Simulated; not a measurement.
MnHg (P4/mmm), DFT, PBE, PAW with the program's default frozen-core files, scalar-relativistic.

Command: `dft run input.yaml --threads 2 --pin off --max-ram 4096MiB --backend cpu --events-out ev --progress --plain --runs-dir out`

```yaml
crystal:
  lattice:
    - [3.288, 0.0, 0.0]
    - [0.0, 3.288, 0.0]
    - [0.0, 0.0, 3.313]
  atoms:
    - { symbol: Mn, position: [0.5, 0.5, 0.5], spin: 3.9 }
    - { symbol: Hg, position: [0.0, 0.0, 0.0] }
magnetization:
  spin_polarized: true
kpoints:
  mp_grid: { grid: [11, 11, 11] }
scf:
  occupations: { method: tetrahedron }
  lower_state_search: "off"
hamiltonian:
  xc: pbe
  pseudopotentials: { kind: paw }
output:
  forces: true
  stress: true
  eigenvalues: true
  eigenstates:
    nscf_kmesh: { grid: [11, 11, 11] }
    top_band: c28
    magnetocrystalline_anisotropy: {}
```

Output:

```
Error: output.eigenstates.magnetocrystalline_anisotropy with scf.occupations.method: tetrahedron|tetrahedron_uncorrected — the magnetisation that the coupling raises across the run's is a sum over pairs of states by fillings that are a function of the level alone, which those of the tetrahedra are not; fill the bands by a smearing, or drop magnetocrystalline_anisotropy
```

**Question.** What is wrong with this input?

**Answer.** The force-theorem output refuses tetrahedron occupations.

The run behind this (2 atoms in its input) lasted 0.03 s of wall time on 2 threads of Arm Neoverse V1. The host was shared, so the time is rough. The program was a development build.
